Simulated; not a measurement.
Write the native input for the program that does the following.

* Task: single point
* Functional: HSE06
* Potentials or basis: all-electron PAW datasets made for the crystal
* Cutoff: 270 eV (chosen from the basis error)
* k mesh: 4 × 4 × 4
* Occupations: fermi-dirac, width 0.05 eV
* Spin: no spin polarisation

Crystal: SnS.

```xyz
2
Lattice="0.0000 3.2651 3.2651 3.2651 0.0000 3.2651 3.2651 3.2651 0.0000" Properties=species:S:1:pos:R:3 pbc="T T T"
Sn    0.0000    0.0000    0.0000
S     1.6326    1.6326    1.6326
```

Measurements of this composition are mostly on another form, of space group No. 62.

The input as run:

input.yaml

```yaml
crystal:
  lattice:
    - [0.0, 3.265142, 3.265142]
    - [3.265142, 0.0, 3.265142]
    - [3.265142, 3.265142, 0.0]
  atoms:
    - { symbol: Sn, position: [0.0, 0.0, 0.0] }
    - { symbol: S, position: [0.25, 0.25, 0.25] }
kpoints:
  mp_grid: { grid: [4, 4, 4] }
scf:
  occupations: { method: fermi_dirac, width: 0.05 }
hamiltonian:
  xc: hse06
  pseudopotentials: { kind: all_electron, datasets: crystal }
output:
  forces: true
  stress: true
```

Potentials or basis: all-electron PAW datasets made for the crystal.

Run with:

```bash
$ dft run input.yaml --threads 1 --pin off --max-ram 3072MiB --backend cpu --events-out ev --progress --plain --runs-dir out
```

Results of the run:

```yaml
Pressure: -0.7 GPa
Band_gap_on_the_k_mesh: 0.56 eV, indirect (least direct gap 1.19 eV)
```

Caveat: spin-orbit coupling is left out, which moves the levels of the heavy elements.

Wall time 2.3 min on 1 thread of Intel(R) Xeon(R) Processor @ 2.50GHz (Skylake/Cascade Lake), with other jobs on the host, peak memory 0.66 GiB.
